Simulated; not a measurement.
# What moves the field gradients of Cs₃CdBr₅?

Cell of run 1: an entry of the Crystallography Open Database (COD).

```cif
data_Cs3CdBr5
_symmetry_space_group_name_H-M 'I4/mcm'
_symmetry_Int_Tables_number 140
_cell_length_a 9.5630
_cell_length_b 9.5630
_cell_length_c 15.8619
_cell_angle_alpha 90.000
_cell_angle_beta 90.000
_cell_angle_gamma 90.000
loop_
_atom_site_label
_atom_site_type_symbol
_atom_site_symmetry_multiplicity
_atom_site_Wyckoff_symbol
_atom_site_fract_x
_atom_site_fract_y
_atom_site_fract_z
Cs1 Cs 4 a 0.0000 0.0000 0.2500
Cs3 Cs 8 h 0.1582 0.6582 0.0000
Cd Cd 4 b 0.5000 0.0000 0.2500
Br9 Br 4 c 0.0000 0.0000 0.0000
Br11 Br 16 l 0.1504 0.6504 0.3487
```

One atom of each set is listed; the run and its k-mesh use a cell of 18 atoms with edges of 10.42, 10.42, 10.42 Å.

Relaxed positions (PBE, cell held):

Cs1 (0.0000, 0.0000, 0.2500)
Cs3 (0.1561, 0.6561, 0.0000)
Cd (0.5000, 0.0000, 0.2500)
Br9 (0.0000, 0.0000, 0.0000)
Br11 (0.1534, 0.6534, 0.3494)

All runs are DFT with the program (plane waves and PAW, scalar-relativistic unless spin–orbit coupling is named, Γ-centred meshes, Fermi–Dirac smearing where given) in this cell.

Run 1: PBE, atoms as given; 420 eV, 4×4×4 k-points, smearing 0.02 eV.
Run 2: PBE, atoms relaxed; 420 eV, 4×4×4 k-points, smearing 0.02 eV.
Run 3: r2SCAN, at the relaxed atoms; 500 eV, 4×4×4 k-points, smearing 0.02 eV.

Question: What does each run give, and what moves the gradients most?

Answer: 

```tsv
run	Cs1 V_zz (η)	Cs3 V_zz (η)	Cd V_zz (η)	Br9 V_zz (η)	Br11 V_zz (η)
1	-2.05 (0.00)	-6.27 (0.15)	-2.02 (0.00)	0.73 (0.00)	22.5 (0.01)
2	-2.13 (0.00)	-6.35 (0.17)	-1.65 (0.00)	0.62 (0.00)	23.4 (0.00)
3	-2.24 (0.00)	-6.48 (0.15)	-1.75 (0.00)	1.11 (0.00)	21.6 (0.01)
```

V_zz in 10²¹ V/m². Against run 1, the gradient tensors on these sites move by at most 1.13 in run 2 (Br11), 1.07 in run 3 (Br11). Taken one at a time, the functional (r2SCAN with its higher cutoff) moves the tensors on these sites by up to 1.84 (largest principal value of the change, on Br11), the positions of the atoms (as given or relaxed) by 1.13 (Br11).

Without spin–orbit coupling (the program notes it for Cd and Cs) the gradients can shift by some per cent, and by up to a factor of two, as the program warns. In run 1 the atoms aren't at the calculated equilibrium (largest force 0.31 eV/Å).

Run times: 3 timed runs behind this (inputs of 18 atoms) took 87 s to 3.3 min of wall time each, on 2 threads of Intel Xeon at 2.5 GHz (Skylake/Cascade Lake). Launch command: `dft run input.yaml --threads 2 --pin off --max-ram 5120MiB --backend cpu --events-out ev --progress --plain --runs-dir out`. The hosts were shared, so the times are rough. The program was a development build.
